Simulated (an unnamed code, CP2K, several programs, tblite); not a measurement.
Energy against volume for MgSe (F-43m) from a database of computed structures, at fixed shape and fractional coordinates, computed by several methods (PBE and r2SCAN, where shown, with plane waves in the unnamed code); the cell shown is that of r2SCAN. The symmetry is F-43m (No. 216, cubic); conventional cell a = 5.947 Å, 26.29 Å³ an atom. Mg is surrounded by 4 Se at 2.58 Å; Se is surrounded by 4 Mg at 2.58 Å. No spin polarisation and no zero-point or thermal motion. Energies count from each curve's lowest point; fits are third-order Birch-Murnaghan.

```cif
data_structure
_symmetry_space_group_name_H-M 'F-43m'
_symmetry_Int_Tables_number 216
_cell_length_a 5.9471
_cell_length_b 5.9471
_cell_length_c 5.9471
_cell_angle_alpha 90.000
_cell_angle_beta 90.000
_cell_angle_gamma 90.000
_cell_volume 210.34
loop_
_atom_site_label
_atom_site_type_symbol
_atom_site_symmetry_multiplicity
_atom_site_Wyckoff_symbol
_atom_site_fract_x
_atom_site_fract_y
_atom_site_fract_z
_atom_site_occupancy
Mg1 Mg 4 a 0.00000 0.00000 0.00000 1
Se1 Se 4 d 0.25000 0.25000 0.75000 1
```

**Question.** PBE/DZVP (CP2K), on the shape of the cell shown, gives

| V (Å³/atom) | E (meV/atom) |
| --- | --- |
| 23.137 | 134.31 |
| 24.714 | 51.07 |
| 26.292 | 9.93 |
| 27.869 | 0.00 |
| 29.447 | 13.36 |

What equilibrium volume and bulk modulus follow?

**Answer.** V₀ = 27.68 Å³ an atom and B₀ = 43 GPa.

**Question.** GFN2-xTB (tblite), on the shape of the cell shown, as a cluster of 64 atoms at the zone centre, gives

| V (Å³/atom) | E (meV/atom) |
| --- | --- |
| 23.137 | 56.08 |
| 24.714 | 13.25 |
| 26.292 | 0.00 |
| 27.869 | 7.43 |
| 29.447 | 28.24 |

What equilibrium volume and bulk modulus follow?

**Answer.** V₀ = 26.42 Å³ an atom and B₀ = 33 GPa.

**Question.** PBE/SZV (CP2K), on the shape of the cell shown, gives

| V (Å³/atom) | E (meV/atom) |
| --- | --- |
| 23.137 | 123.58 |
| 24.714 | 47.18 |
| 26.292 | 9.58 |
| 27.869 | 0.00 |
| 29.447 | 10.70 |

What equilibrium volume and bulk modulus follow?

**Answer.** V₀ = 27.74 Å³ an atom and B₀ = 37 GPa.

GFN1-xTB (tblite), on the shape of the cell shown, as a cluster of 64 atoms at the zone centre:
```
V (Å³/atom)  E (meV/atom)
     23.137         24.88
     24.714          0.00
     26.292          5.16
     27.869         31.20
     29.447         72.03
```
This method gives a far smaller gap than DFT in a full basis, or none.
V₀ = 25.17 Å³ an atom and B₀ = 43 GPa.

**Question.** r2SCAN, on the shape of its own relaxed cell, gives

| V (Å³/atom) | E (meV/atom) |
| --- | --- |
| 24.714 | 16.28 |
| 25.503 | 3.86 |
| 26.292 | 0.00 |
| 27.081 | 3.48 |
| 27.869 | 13.27 |

What equilibrium volume and bulk modulus follow?

**Answer.** V₀ = 26.29 Å³ an atom and B₀ = 50 GPa.

The runs are scalar-relativistic, without spin-orbit coupling.

Wall times, where recorded: r2SCAN single point in the unnamed code (5 runs, 2 atoms), 2.1 to 2.3 s each on 2 threads. They ran on Arm Neoverse V1. The hosts were shared, so the times are rough. The unnamed code was a development build.
